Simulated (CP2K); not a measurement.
# ZrPbO3 under changes of volume

One of the cells (14.912 Å³/atom); the others are scaled copies at fixed shape and fractional positions:

```
CELL_PARAMETERS angstrom
4.20893 0.00000 0.00000
0.00000 4.20893 0.00000
0.00000 0.00000 4.20893
ATOMIC_POSITIONS crystal
Pb 0.50000 0.50000 0.50000
Zr 0.00000 0.00000 0.00000
O 0.00000 0.50000 0.00000
O 0.00000 0.00000 0.50000
O 0.50000 0.00000 0.00000
```

The cell is a database's computed one.

| Quantity | Value |
| --- | --- |
| Program | CP2K 2026.2 |
| Functional | PBEsol |
| Potentials or basis | POTENTIAL_UZH Pb GTH-PBE-q4, Zr GTH-PBE-q12, O GTH-PBE-q6; TZVP-MOLOPT-PBE-GTH basis |
| Density cutoff | 8163 eV |
| k mesh | 6 × 6 × 6 |
| Occupations | fermi-dirac, width 0.05 eV |
| Spin | no spin polarisation |

```csv
volume (Å³/atom),energy over the lowest point (meV/atom),pressure (GPa),gap on the mesh (eV)
14.018,7.75,5.9,2.32
14.316,0.46,2.0,2.31
14.614,0.00,-1.5,2.31
14.912,5.66,-4.6,2.28
15.211,?,?,?
15.509,32.80,-9.8,2.17
15.807,53.20,-12.1,2.12
```

Q: What does the run at 15.211 Å³/atom give?

A: Energy over the lowest point 16.78 meV/atom; pressure -7.3 GPa; gap on the mesh 2.23 eV.

Worked out: A Birch-Murnaghan fit of order 3 (a polynomial in V^(-2/3)) to the other rows has its minimum at 14.49 Å³/atom with B0 = V·E''(V) = 167 GPa and B' = 4.4. It gives 16.80 meV/atom at 15.211 Å³/atom, against the run's 16.78, and -dE/dV = -7.3 GPa, against -7.3. A parabola through the other rows of the gap, of slope -2.44 eV per unit of ln V there, gives 2.23 eV, against the run's 2.23.

Energies are extrapolated to zero smearing.

Caveats: the potentials were made for another functional, which shifts forces and pressure; spin-orbit coupling is left out, which as a rule narrows the gap of such compounds by several tenths of an eV; the basis of atomic orbitals isn't converged, which shifts pressures, moduli and gaps.

A mesh can miss the band edges.

Timing: 7 timed runs behind this (PBEsol single point; inputs of 5 atoms) took 26 to 64 s of wall time each (median 32 s), on 3 MPI ranks of Arm Neoverse V2. Launch command: `OMP_NUM_THREADS=1 mpirun -n 3 cp2k.psmp -i zrpbo3_eos.inp -o zrpbo3_eos.out`. The hosts were shared with other jobs.
